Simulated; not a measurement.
Runs of the program on BaFeO3. It takes space group Pm-3m (No. 221, cubic). Conventional cell: a = 4.020 Å, b = 4.020 Å, c = 4.020 Å, α = 90.00°, β = 90.00°, γ = 90.00°. Around Ba (site symmetry m-3m) lie 12 O at 2.84 Å. Fe (site symmetry m-3m) has 6 O at 2.01 Å as nearest neighbours. O (site symmetry 4/mmm) is surrounded by 2 Fe at 2.01 Å.

| task | level | spin | cell | k mesh | points for each segment of the path | gap on the mesh (eV) | pressure (GPa) | moment (μB) | relaxed volume (Å³/atom) |
| --- | --- | --- | --- | --- | --- | --- | --- | --- | --- |
| band structure | PBE | non-collinear, ferromagnetic start, SOC | as given | 5 × 5 × 5 | 14 | none | -6.2 | 3.75 | - |
| band structure | LDA | collinear, ferromagnetic start | as given | 7 × 7 × 7 | 14 | none | (c) | 3.83 | - |
| relaxation of cell and atoms | revPBE+D3(BJ) | collinear, ferromagnetic start | relaxed | 7 × 7 × 7 | - | - | 0.0 | 3.83 | (b) |
| relaxation of cell and atoms | PBE | collinear, ferromagnetic start | relaxed | 7 × 7 × 7 | - | - | 0.0 | 3.83 | 12.40 |
| band structure | BLYP | collinear, ferromagnetic start | as given | 7 × 7 × 7 | 14 | none | (a) | 3.84 | - |
| relaxation of cell and atoms | RPBE+D4 | collinear, ferromagnetic start | relaxed | 7 × 7 × 7 | - | none | 0.0 | 3.84 | 12.34 |
| relaxation of cell and atoms | RPBE+D3(BJ) | collinear, ferromagnetic start | relaxed | 7 × 7 × 7 | - | - | 0.0 | 3.26 | 11.02 |

Alike in all rows: potentials or basis built-in PAW; cutoff (eV) 420; smearing fermi-dirac 0.05 eV.

Estimate the missing entries.

(a) -0.6; (b) 12.26; (c) -17.3.

Caveats: a cell with one magnetic atom can't hold antiferromagnetic order, which such compounds often take; the PAW data sets come from PBE, with cores solved anew for the run's functional, which leaves a small shift of forces and pressure (some runs); semilocal functionals often make such compounds metallic where correlation or magnetic order opens a gap, which also shifts bond lengths (some runs); the plane-wave basis is chosen anew once the cell has moved, so the energies of steps on either side of that aren't comparable (some runs); spin-orbit coupling is left out, which moves the levels of the heavy elements (some runs); the thresholds are loose for stress (some runs); so large a pressure means that the cell lies far from this level's equilibrium, or that cutoff or potentials fall short (some runs).

A k mesh can miss the band edges, and rows without SOC leave out spin-orbit coupling on Ba.

A gap of «none» marks a metal or a gap under the smearing width.

Wall time of the runs with 5 atoms in the input: LDA band structure, 5.6 s; BLYP band structure, 8 s; PBE cell relaxation, 11 s; PBE band structure with spin-orbit coupling, 26 s; revPBE+D3(BJ) cell relaxation, 28 s; RPBE+D3(BJ) cell relaxation, 30 s; RPBE+D4 cell relaxation, 32 s. They ran on 2 threads of various Intel Xeon processors. Launch command: `dft run input.yaml --threads 2 --pin off --max-ram 5632MiB --backend cpu --events-out ev --progress --plain --runs-dir out`. This isn't a like-for-like benchmark. The hosts were shared, so the times are rough. The program was a development build.
